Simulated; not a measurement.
Li₂Se (started from an entry of an open crystallographic database), relaxed with r2SCAN. The symmetry is Fm-3m (No. 225, cubic); conventional cell a = 5.987 Å, 17.88 Å³ an atom. Li is surrounded by 4 Se at 2.59 Å; Se is surrounded by 8 Li at 2.59 Å.

```cif
data_structure
_symmetry_space_group_name_H-M 'Fm-3m'
_symmetry_Int_Tables_number 225
_cell_length_a 5.9869
_cell_length_b 5.9869
_cell_length_c 5.9869
_cell_angle_alpha 90.000
_cell_angle_beta 90.000
_cell_angle_gamma 90.000
_cell_volume 214.59
loop_
_atom_site_label
_atom_site_type_symbol
_atom_site_symmetry_multiplicity
_atom_site_Wyckoff_symbol
_atom_site_fract_x
_atom_site_fract_y
_atom_site_fract_z
_atom_site_occupancy
Li1 Li 8 c 0.25000 0.75000 0.75000 1
Se1 Se 4 a 0.00000 0.00000 0.00000 1
```

3 runs of the program on this cell differ in the functional (and in the settings that go with it). Levels are in eV from each run's valence top; v1 is the last filled band, c1 the first empty one.

Run A, mean stress -0.3 GPa (compression positive):
```tsv
point	v5	v3	v1	c1	c2	c3
Γ	-47.54	0.00	0.00	4.91	7.24	7.24
X	-47.54	-2.56	-1.59	4.36	7.78	12.26
U	-47.55	-2.32	-1.29	5.57	8.93	10.29
```

Run B, mean stress -0.2 GPa (compression positive):
```tsv
point	v5	v3	v1	c1	c2	c3
Γ	-47.11	0.00	0.00	4.63	6.94	6.94
X	-47.12	-2.43	-1.50	4.00	7.45	12.04
U	-47.12	-2.19	-1.22	5.19	8.58	10.04
```

Run C, mean stress -2.3 GPa (compression positive):
```tsv
point	v5	v3	v1	c1	c2	c3
Γ	-43.65	0.00	0.00	3.23	5.49	5.49
X	-43.66	-2.30	-1.48	2.81	6.14	10.16
U	-43.67	-2.15	-1.21	3.96	7.20	8.28
```

Q: Match the runs to LDA, r2SCANh, DDH-PBE0.

A: A is DDH-PBE0, B is r2SCANh, C is LDA. In order of the gap: LDA 2.81, r2SCANh 4.00, DDH-PBE0 4.36 eV.

Spin-unpolarised throughout; all numbers are computed.

Spin-orbit coupling is left out.

The program warns that its thresholds are loose for a hybrid's stress.

The meshes of the hybrids are coarse, so their gaps aren't converged to the digits shown.

Cost: 7 timed runs behind this (inputs of 3 atoms) needed 1.2 to 79 s of wall time each (median 4.4 s), on 2 threads of Arm Neoverse V1. For example: LDA single point, 1.2 s; PBE band structure, 1.5 s; PBE relaxation, 1.6 s; r2SCAN relaxation, 4.4 s; r2SCANh single point, 79 s. Launch command: `dft run input.yaml --threads 2 --pin off --max-ram 2211MiB --backend cpu --events-out ev --progress --plain --runs-dir out`. This isn't a like-for-like benchmark. The hosts were shared, so the times are rough. The program was a development build.
